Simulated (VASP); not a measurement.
# ZrO2 (Fm-3m) in VASP: settings compared

One crystal, ZrO2, is run at these levels: PBEsol, PBE; tasks: relaxation of cell and atoms.

All numbers are computed with VASP 6.6.1; they aren't measurements. Logs are shortened: lines on timing, memory, paths and dates and some standing lists are left out, and cuts for length are marked.

## Step 1: The structure

Symmetry: Fm-3m, No. 225, cubic system. The conventional cell has a = 5.070 Å, b = 5.070 Å, c = 5.070 Å, α = 90.00°, β = 90.00°, γ = 90.00°. Zr (site symmetry m-3m) has 8 O at 2.20 Å as nearest neighbours. Around O (site symmetry -43m) lie 4 Zr at 2.20 Å.

Measurements of this composition are mostly on another form, of space group No. 14.

## Step 2: Relaxation of cell and atoms, PBEsol

File INCAR:

```
SYSTEM = ZrO2
  PREC = Accurate
  ENCUT = 600
  EDIFF = 1E-6
  ISMEAR = 0
  SIGMA = 0.02
  LREAL = .False.
  LASPH = .True.
  NELM = 60
  ALGO = Fast
  ISIF = 3
  LWAVE = .False.
  LCHARG = .False.
  GGA = PS
  IBRION = 2
  NSW = 40
  EDIFFG = -0.01
```

File KPOINTS:

```
Automatic mesh
0
Gamma
  8 8 8
  0 0 0
```

File POSCAR:

```
ZrO2
1.0
    0.0000000000      2.5350000000      2.5350000000
    2.5350000000      0.0000000000      2.5350000000
    2.5350000000      2.5350000000      0.0000000000
Zr O
1 2
Direct
    0.0000000000      0.0000000000      0.0000000000
    0.2500000000      0.2500000000      0.2500000000
    0.7500000000      0.7500000000      0.7500000000
```

Potentials or basis: VASP PAW PBE potentials, release 64 (Zr_sv, O).

The run is started by

```sh
$ cat potpaw_PBE.64/Zr_sv/POTCAR potpaw_PBE.64/O/POTCAR > POTCAR
$ mpirun -np 1 vasp_std > vasp.out
```

OUTCAR:

```text
SYSTEM = ZrO2
   PREC = Accurate
   ENCUT = 600
   EDIFF = 1E-6
   ISMEAR = 0
   LREAL = .False.
   LASPH = .True.
   NELM = 60
   ISIF = 3
   GGA = PS
   IBRION = 2
   NSW = 40
   EDIFFG = -0.01

 ion  position               nearest neighbor table
   1  0.000  0.000  0.000-   3 2.20   3 2.20   3 2.20   2 2.20   3 2.20   2 2.20   2 2.20   2 2.20

   2  0.250  0.250  0.250-   1 2.20   1 2.20   1 2.20   1 2.20
   3  0.750  0.750  0.750-   1 2.20   1 2.20   1 2.20   1 2.20

  LATTYP: Found a face centered cubic cell.
 ALAT       =     5.0700000000

  Lattice vectors:

 A1 = (   0.0000000000,   2.5350000000,   2.5350000000)
 A2 = (   2.5350000000,   0.0000000000,   2.5350000000)
 A3 = (   2.5350000000,   2.5350000000,   0.0000000000)

Analysis of symmetry for initial positions (statically):
=====================================================================
 Subroutine PRICEL returns:
 Original cell was already a primitive cell.

 Routine SETGRP: Setting up the symmetry group for a
 face centered cubic supercell.

 Subroutine GETGRP returns: Found 48 space group operations
 (whereof 48 operations were pure point group operations)
 out of a pool of 48 trial point group operations.

The static configuration has the point symmetry O_h .

Analysis of symmetry for dynamics (positions and initial velocities):
=====================================================================
 Subroutine PRICEL returns:
 Original cell was already a primitive cell.

 Routine SETGRP: Setting up the symmetry group for a
 face centered cubic supercell.

 Subroutine GETGRP returns: Found 48 space group operations
 (whereof 48 operations were pure point group operations)
 out of a pool of 48 trial point group operations.

The dynamic configuration has the point symmetry O_h .

 Subroutine INISYM returns: Found 48 space group operations
 (whereof 48 operations are pure point group operations),
 and found     1 'primitive' translations

----------------------------------------------------------------------------------------

                                     Primitive cell

  volume of cell :      32.5810

  direct lattice vectors                    reciprocal lattice vectors
     0.000000000  2.535000000  2.535000000    -0.197238659  0.197238659  0.197238659
     2.535000000  0.000000000  2.535000000     0.197238659 -0.197238659  0.197238659
     2.535000000  2.535000000  0.000000000     0.197238659  0.197238659 -0.197238659

  length of vectors
     3.585031381  3.585031381  3.585031381     0.341627378  0.341627378  0.341627378

  position of ions in fractional coordinates (direct lattice)
     0.000000000  0.000000000  0.000000000
     0.250000000  0.250000000  0.250000000
     0.750000000  0.750000000  0.750000000

  ion indices of the primitive-cell ions
   primitive index   ion index
                 1           1
                 2           2
                 3           3

----------------------------------------------------------------------------------------

 KPOINTS: Automatic mesh

Automatic generation of k-mesh.
 Grid dimensions read from file:
 generate k-points for:    8    8    8

 Generating k-lattice:

  Cartesian coordinates                     Fractional coordinates (reciprocal lattice)
    -0.024654832  0.024654832  0.024654832     0.125000000  0.000000000  0.000000000
     0.024654832 -0.024654832  0.024654832     0.000000000  0.125000000  0.000000000
     0.024654832  0.024654832 -0.024654832     0.000000000  0.000000000  0.125000000

  Length of vectors
     0.042703422  0.042703422  0.042703422

  Shift w.r.t. Gamma in fractional coordinates (k-lattice)
     0.000000000  0.000000000  0.000000000

 Subroutine IBZKPT returns following result:
 ===========================================

 Found     29 irreducible k-points:

 Following reciprocal coordinates:
            Coordinates               Weight
  0.000000  0.000000  0.000000      1.000000
  0.125000  0.000000  0.000000      8.000000
  0.250000  0.000000  0.000000      8.000000
  0.375000  0.000000  0.000000      8.000000
  0.500000  0.000000  0.000000      4.000000
  0.125000  0.125000  0.000000      6.000000
[... 16 lines left out ...]
  0.500000  0.250000  0.125000     48.000000
 -0.375000  0.250000  0.125000     24.000000
 [... further k-points ...]
   k-points           NKPTS =     29   k-points in BZ     NKDIM =     29   number of bands    NBANDS=     16
   number of dos      NEDOS =    301   number of ions     NIONS =      3
   total plane-waves  NPLWV =  27000
   dimension x,y,z NGX =    30 NGY =   30 NGZ =   30
   dimension x,y,z NGXF=    60 NGYF=   60 NGZF=   60
   ions per type =               1   2
   NGX,Y,Z   is equivalent  to a cutoff of  13.91, 13.91, 13.91 a.u.
   NGXF,Y,Z  is equivalent  to a cutoff of  27.82, 27.82, 27.82 a.u.
 SYSTEM =  ZrO2
   PREC   = accura    normal or accurate (medium, high low for compatibility)
   ISTART =      0    job   : 0-new  1-cont  2-samecut
   ICHARG =      2    charge: 1-file 2-atom 10-const
   ISPIN  =      1    spin polarized calculation?
   LNONCOLLINEAR =      F non collinear calculations
   LSORBIT =      F    spin-orbit coupling
   LASPH  =      T    aspherical Exc in radial PAW
   ENCUT  =  600.0 eV  44.10 Ry    6.64 a.u.   7.16  7.16  7.16*2*pi/ulx,y,z
   NELM   =     60;   NELMIN=  2; NELMDL= -5     # of ELM steps
   EDIFF  = 0.1E-05   stopping-criterion for ELM
   LREAL  =      F    real-space projection
   EDIFFG = -.1E-01   stopping-criterion for IOM
   NSW    =     40    number of steps for IOM
   IBRION =      2    ionic relax: 0-MD 1-quasi-New 2-CG
   NFREE  =      1    steps in history (QN), initial steepest desc. (CG)
   ISIF   =      3    stress and relaxation
   ISYM   =      2    0-nonsym 1-usesym 2-fastsym
   POTIM  = 0.5000    time-step for ionic-motion
   TEBEG  =    0.0;   TEEND  =   0.0 temperature during run
   PSTRESS=    0.0 pullay stress
   NELECT =      24.0000    total number of electrons
   NUPDOWN=      -1.0000    fix difference up-down
   EMIN   =  10.00;   EMAX   =-10.00  energy-range for DOS
   EFERMI =   0.00;   METHOD = LEGACY
   ISMEAR =     0;   SIGMA  =   0.02  broadening in eV -4-tet -1-fermi 0-gaus
   EFERMI_NEDOS =   21; number of points for ismear=-14 and -15
   IALGO  =     68    algorithm
   IMIX   =      4    mixing-type and parameters
     AMIX     =   0.40;   BMIX     =  1.00
     AMIX_MAG =   1.60;   BMIX_MAG =  1.00
  volume/ion in A,a.u.               =      10.86        73.29
  Fermi-wavevector in a.u.,A,eV,Ry     =   1.478509  2.793977 29.742181  2.185989
  Thomas-Fermi vector in A             =   2.592781
   LORBIT       =      0    0 simple, 1 ext, 2 COOP (PROOUT), +10 PAW based schemes
   GGA     = PS    functional components
   LHFCALC =     F    Hartree Fock is set to
   AEXX    =    0.0000 exact exchange contribution
   IVDW    =     0    specifies the selected vdW correction
   LEPSILON=     F    determine dielectric tensor
   LRPA    =     F    only Hartree local field effects (RPA)
 conjugate gradient relaxation of ions
 non-spin polarized calculation
 RMM-DIIS sequential band-by-band and
 Gauss-broadening in eV      SIGMA  =   0.02
  energy-cutoff  :      600.00
  volume of cell :       32.58
 maximum number of plane-waves:      1106
 NGX is ok and might be reduce to    30
   NGX = 15   NGY = 15   NGZ = 15

--------------------------------------- Ionic step        1  -------------------------------------------

 number of electron      23.9999997 magnetization

 Free energy of the ion-electron system (eV)
  ---------------------------------------------------
  ext. energy  EPLUGINS =         0.00000000
  ---------------------------------------------------
  free energy    TOTEN  =       -29.92937152 eV

  energy without entropy =      -29.92937152  energy(sigma->0) =      -29.92937152

------------------------ aborting loop because EDIFF is reached ----------------------------------------

  FORCE on cell =-STRESS in cart. coord.  units (eV):
  Direction    XX          YY          ZZ          XY          YZ          ZX
  --------------------------------------------------------------------------------------
  -------------------------------------------------------------------------------------
  Total       -0.1278874     -0.1278874     -0.1278874      0.0000000     -0.0000000     -0.0000000
  in kB       -6.2888979     -6.2888979     -6.2888979      0.0000000     -0.0000000     -0.0000000
  external PRESSURE =      -6.2888979 kB  Pullay stress =       0.0000000 kB
[... 59 lines left out ...]
  energy  without entropy=      -29.9291919565  energy(sigma->0) =      -29.92919196

--------------------------------------- Ionic step        3  -------------------------------------------

 number of electron      23.9999997 magnetization

 Free energy of the ion-electron system (eV)
  ---------------------------------------------------
  ext. energy  EPLUGINS =         0.00000000
  ---------------------------------------------------
  free energy    TOTEN  =       -29.92953690 eV

  energy without entropy =      -29.92953690  energy(sigma->0) =      -29.92953690

 E-fermi :   7.5057     XC(G=0): -12.1340

 val. band max:        7.2497970666   @ k =   0.5000   0.5000   0.0000
 cond. band min:      10.5703603644   @ k =   0.0000   0.0000   0.0000
 fundamental gap:      3.3205632978
 Fermi energy:         7.5057169483

 k-point     1 :       0.0000    0.0000    0.0000
  band No.  band energies     occupation
      1     -40.6331      2.00000
      2     -18.4966      2.00000
      3     -18.4966      2.00000
      4     -18.4966      2.00000
      5     -10.9584      2.00000
      6      -8.2940      2.00000
[... 8 lines left out ...]
     15      13.7291      0.00000
     16      16.8261      0.00000
[... 420 lines left out ...]
  band No.  band energies     occupation
      1     -40.5727      2.00000
      2     -19.1420      2.00000
      3     -18.7984      2.00000
      4     -18.6165      2.00000
      5      -9.5442      2.00000
      6      -8.8797      2.00000
[... 8 lines left out ...]
     15      13.5221      0.00000
     16      14.7034      0.00000

 [... further k-points ...]

------------------------ aborting loop because EDIFF is reached ----------------------------------------

  FORCE on cell =-STRESS in cart. coord.  units (eV):
  Direction    XX          YY          ZZ          XY          YZ          ZX
  --------------------------------------------------------------------------------------
  -------------------------------------------------------------------------------------
  Total        0.0030587      0.0030587      0.0030587     -0.0000000      0.0000000     -0.0000000
  in kB        0.1507912      0.1507912      0.1507912     -0.0000000      0.0000000     -0.0000000
  external PRESSURE =       0.1507912 kB  Pullay stress =       0.0000000 kB
[... 18 lines left out ...]
  FREE ENERGIE OF THE ION-ELECTRON SYSTEM (eV)
  ---------------------------------------------------
  free  energy   TOTEN  =       -29.9295368970 eV

  energy  without entropy=      -29.9295368970  energy(sigma->0) =      -29.92953690

 reached required accuracy - stopping structural energy minimisation
```

Wall time 35 s (1 thread of Intel Xeon 6975P-C (Granite Rapids), shared host); peak memory 0.17 GiB.

Results:

```yaml
Free_energy: -29.9295 eV
Relaxed_volume: 10.83 Å³/atom
Relaxed_cell: a = 3.582 Å, b = 3.582 Å, c = 3.582 Å, α = 60.00°, β = 60.00°, γ = 60.00°
Space_group_after_relaxing_to_0.05_Å: Fm-3m (No. 225)
Energy_gained_by_relaxing: 0.1 meV/atom
Ionic_steps: 3
Pressure_after_relaxing: 0.0 GPa
Band_gap_on_the_k_mesh: 3.32 eV, indirect (least direct gap 3.76 eV)
```

The path:
```csv
step,energy change (eV),largest force (eV/Å),pressure (GPa),volume (Å³)
1,0.0000,0.0000,-0.63,32.58
2,0.0002,0.0000,0.93,32.38
3,-0.0002,0.0000,0.02,32.50
```

Final structure:
```
Zr O
1.0
     0.00000    2.53287    2.53287
     2.53287    0.00000    2.53287
     2.53287    2.53287    0.00000
Zr O
1 2
Direct
  0.00000 0.00000 0.00000
  0.25000 0.25000 0.25000
  0.75000 0.75000 0.75000
```

Caveat: the PAW data sets were made with another functional, which shifts forces and pressure a little.

(Continued in part 2 of 2.)
